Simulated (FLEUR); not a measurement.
**TiPd: equation of state with LDA**

TiPd:

```xyz
2
Lattice="2.8147 0.0000 0.0000 0.0000 2.8147 0.0000 0.0000 0.0000 3.8658" Properties=species:S:1:pos:R:3 pbc="T T T"
Pd    1.4074    1.4074    1.9329
Ti    0.0000    0.0000    0.0000
```

The cell comes from a database or a generator and needn't be the stable form of this composition.

| Property | Result |
| --- | --- |
| Program | FLEUR MaX-R8.1 (later development tree) |
| Task | equation of state |
| Functional | LDA |
| Potentials or basis | all-electron |
| Basis | FLAPW |
| Kmax | 4.54 1/bohr |
| k mesh | 9 × 9 × 7 |
| Occupations | fermi-dirac, width 0.05 eV |
| Spin | no spin polarisation |
| Gmax | 14.1 1/bohr |
| Muffin-tin radii | Pd 2.39, Ti 2.16 bohr |
| lmax | Pd 10, Ti 9 |
| lnonsphr | Pd 10, Ti 9 |
| Local orbitals a species | Pd 5, Ti 5 |

- Equilibrium volume: 14.50 Å³/atom
- Bulk modulus at fixed shape and positions: 192 GPa
- Pressure derivative of the bulk modulus: 4.6 (rough: it moves with the points fitted)

Energy against volume, from the lowest point:
```csv
volume (Å³/atom),energy (meV/atom)
14.395,0.00
14.701,1.09
15.313,24.01
15.926,69.69
16.232,99.50
```

Caveat: the cell was scaled at fixed shape and fractional positions, which overstates the stiffness of a crystal with free parameters, most of all of layers and chains.
